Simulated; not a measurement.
## Could VH$_{2}$ exist in this structure?

Plane-wave DFT with scalar-relativistic PAW potentials. The crystal relaxes under PBE to Fm-3m with a = 4.210 Å, 6.22 Å³/atom. No spin polarisation.

```
V H
1.0
     0.00000    2.10506    2.10506
     2.10506    0.00000    2.10506
     2.10506    2.10506    0.00000
V H
1 2
Direct
  0.00000 0.00000 0.00000
  0.25000 0.25000 0.25000
  0.75000 0.75000 0.75000
```

Question: Test it against the elements, against displacements at the zone centre and against strain.

Answer:
- Energy over the elements: -0.209 eV/atom (PBE, standard states in the same functional, gases uncorrected)
- Optical modes at Γ: all 6 real, 1230 to 1404 cm⁻¹ (LDA, no gap at this level, so no LO-TO term)
- Least eigenvalue of the elastic tensor: 100 GPa (LDA, smearing 0.15 eV on a cell relaxed with it; where the run has no gap this value hangs on mesh and smearing)

It passes all three tests. So it is a local minimum against everything tried and bound against the elements. Modes at other wave vectors, other structures and decomposition into other compounds weren't tested here. The modes and the tensor belong to cells relaxed at their own level (5.90 Å³/atom for the tensor), not to the cell shown; modes and shear constants soften as a cell grows, so the larger cell shown may fail a test that the smaller one passes.

Run times: 7 timed runs behind this needed 1.7 to 78 s of wall time each (median 4.1 s), on 1 to 4 threads of AMD EPYC 9R45 (Zen 5) or Arm Neoverse V1 (where recorded). For example: PBE cell relaxation (3 atoms), 1.7 s on 4 threads; LDA phonon run, 31 s on one thread; LDA elastic-constant run (3 atoms), 78 s on one thread. Each time covers all that its run computed. Some hosts were shared, so the times are rough. The program was a development build.
